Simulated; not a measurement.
Runs of the program on YSb. It takes space group Fm-3m (No. 225, cubic). The conventional cell has a = 6.190 Å, b = 6.190 Å, c = 6.190 Å, α = 90.00°, β = 90.00°, γ = 90.00°. Sb (site symmetry m-3m) is surrounded by 6 Y at 3.10 Å. Y (site symmetry m-3m) is surrounded by 6 Sb at 3.10 Å.

| task | level | cell | k mesh | cutoff (eV) | gap on the mesh (eV) | pressure (GPa) | relaxed volume (Å³/atom) |
| --- | --- | --- | --- | --- | --- | --- | --- |
| relaxation of cell and atoms | PBEsol | relaxed | 8 × 8 × 8 | - | - | 0.0 | 28.63 |
| band structure | RPBE | as given | 8 × 8 × 8 | 183 | - | 2.1 | - |
| relaxation of cell and atoms | LDA | relaxed | 8 × 8 × 8 | - | - | 0.0 | 27.85 |
| phonons | LDA | as given | 6 × 6 × 6 | 195 | none | - | - |
| relaxation of cell and atoms | revPBE | relaxed | 8 × 8 × 8 | - | - | 0.0 | (b) |
| elastic constants | LDA | as given | 6 × 6 × 6 | 195 | none | -3.8 | - |
| elastic constants | PBEsol | as given | 6 × 6 × 6 | 195 | none | (a) | - |
| relaxation of cell and atoms | BLYP+D4 | relaxed | 8 × 8 × 8 | - | - | 0.0 | 29.38 |

Alike in all rows: potentials or basis all-electron LAPW, scalar-relativistic; no spin polarisation; smearing fermi-dirac 0.05 eV; basis error allowed 0.001 eV/atom.

Task: Fill in the values left out.

Result: (a) -2.1; (b) 30.50.

Caveats: the k mesh is thin for a metal, which can move the energy by tens of meV per atom (some runs); a metal's response needs a denser mesh (some runs); elastic constants of metals need much finer meshes, so these are rough (some runs); spin-orbit coupling is left out, which moves the levels of the heavy elements (some runs); the cell is more than 3 GPa from zero pressure, which shifts response properties (some runs).

A k mesh can miss the band edges, and the runs leave out spin-orbit coupling on Sb, Y.

A gap of «none» marks a metal or a gap under the smearing width.

Runs at the PBE level aren't shown here.

Timing: 8 timed runs behind this took 14 to 58 s of wall time each (median 22 s), on one thread of various Arm Neoverse and Intel Xeon processors. For example: RPBE band structure, 14 s; BLYP+D4 cell relaxation, 16 s; revPBE cell relaxation, 22 s; PBEsol cell relaxation, 23 s; LDA elastic-constant run, 44 s; PBEsol elastic-constant run, 58 s. Launch command: `dft run input.yaml --threads 1 --pin off --max-ram 3072MiB --backend cpu --events-out ev --progress --plain --runs-dir out`. This isn't a like-for-like benchmark. The hosts were shared, and the program was a development build.
